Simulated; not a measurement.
CaGaSi, DFT, PBEsol, all-electron LAPW, scalar-relativistic, on 1 thread of AMD EPYC 9R45 96-Core Processor (Zen 5) (shared host).

Command: `dft run input.yaml --threads 1 --pin off --max-ram 3072MiB --backend cpu --events-out ev --progress --plain --runs-dir out`

```yaml
crystal:
  lattice:
    - [4.1079182483, 0.0, 0.0]
    - [-2.0539591241, 3.5575615597, 0.0]
    - [0.0, 0.0, 4.40848383]
  atoms:
    - { symbol: Ca, position: [0.6666666667, 0.3333333333, 0.0] }
    - { symbol: Ga, position: [-0.04, -0.02, 0.5] }
    - { symbol: Si, position: [0.3733333333, 0.6866666667, 0.5] }
kpoints:
  mp_grid: { grid: [9, 9, 7] }
scf:
  occupations: { method: fermi_dirac, width: 0.05 }
hamiltonian:
  xc: pbesol
  pseudopotentials: { kind: all_electron, lapw: { basis_error: 0.001 } }
output:
  forces: true
  stress: true
  eigenvalues: true
  populations: true
```

(1) How large is the problem that the program sets up?

(2) About how long does it take, and how much memory?

## Answers

(1) 100 irreducible k-points, 1155 plane waves at Γ, 31 bands.

(2) 40 s of wall time for 9 SCF iterations, with a peak of 0.77 GiB. Times on shared machines scatter by tens of per cent.
